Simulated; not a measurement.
## HfIr3 under changes of volume

One of the cells (15.128 Å³/atom); the others are scaled copies at fixed shape and fractional positions:

```xyz
4
Lattice="3.9260 0.0000 0.0000 0.0000 3.9260 0.0000 0.0000 0.0000 3.9260" Properties=species:S:1:pos:R:3 pbc="T T T"
Ir    1.9630    1.9630    0.0000
Ir    1.9630    0.0000    1.9630
Ir    0.0000    1.9630    1.9630
Hf    0.0000    0.0000    0.0000
```

```yaml
Program: an electronic-structure code
Functional: PBE
Potentials_or_basis: built-in PAW
Cutoff: "420 eV (not typed: the program's choice for these potentials)"
k_mesh: 7 × 7 × 7
Occupations: fermi-dirac, width 0.05 eV
Spin: no spin polarisation
```

| volume (Å³/atom) | energy over the lowest point (meV/atom) | pressure (GPa) |
| --- | --- | --- |
| 14.221 | 129.35 | 32.6 |
| 14.523 | 76.03 | 24.1 |
| 14.826 | 37.97 | 16.5 |
| 15.128 | 13.54 | 9.6 |
| 15.431 | 1.32 | 3.5 |
| 15.733 | 0.00 | -1.9 |
| 16.036 | ? | ? |

Q: What does the run at 16.036 Å³/atom give?

A: Energy over the lowest point 8.44 meV/atom; pressure -6.8 GPa.

Worked out: A Birch-Murnaghan fit of order 3 (a polynomial in V^(-2/3)) to the other rows has its minimum at 15.62 Å³/atom with B0 = V·E''(V) = 277 GPa and B' = 4.8. It gives 8.41 meV/atom at 16.036 Å³/atom, against the run's 8.44, and -dE/dV = -6.8 GPa, against -6.8.

Energies are extrapolated to zero smearing.

Run times: 7 timed runs behind this (PBE single point; inputs of 4 atoms) needed 1.8 to 2.6 s of wall time each (median 1.9 s), on 2 threads of Arm Neoverse V1. Launch command: `dft run input.yaml --threads 2 --pin off --max-ram 5120MiB --backend cpu --events-out ev --progress --plain --runs-dir out`. The hosts were shared, and the program was a development build.
